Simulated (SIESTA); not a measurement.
Crystal: MgSe.

```
Se Mg
1.0
     4.22147    0.00000    0.00000
    -2.11073    3.65590    0.00000
     0.00000    0.00000    6.81672
Se Mg
2 2
Direct
  0.33333 0.66667 0.37669
  0.66667 0.33333 0.87669
  0.33333 0.66667 0.99831
  0.66667 0.33333 0.49831
```

The cell comes from a database or a generator and needn't be the stable form of this composition.

Base run:

```yaml
Program: SIESTA 5.4.2
Functional: PBEsol
Potentials_or_basis: PseudoDojo 0.4 standard (PBEsol files)
Basis: DZP (energy shift 0.003 Ry; two zetas on semicore shells)
Grid_cutoff: 800 Ry
Energy_shift: 0.003 Ry
k_mesh: 7 × 7 × 4
Occupations: fermi-dirac, width 0.05 eV
Spin: no spin polarisation
```

Its results: band gap on the k mesh 2.52 eV, direct; pressure 0.8 GPa.

Question: The run is repeated on the same cell with these changes: functional from PBEsol to LDA; potentials or basis from PseudoDojo 0.4 standard (PBEsol files) to PseudoDojo 0.4 standard (LDA files). What comes out?

Answer: Band gap on the k mesh 2.41 eV, direct; pressure -0.7 GPa.

Caveats: the basis of atomic orbitals isn't converged, which shifts pressures, moduli and gaps.

Wall-clock times with 4 atoms in the input: LDA band structure, 29 s; PBEsol band structure, 32 s. They ran on one thread of Arm Neoverse V2. Launch command of the longer: `siesta MgSe.fdf > MgSe.out 2>&1`. Each time covers all that its run computed. The hosts were shared, so the times are rough.
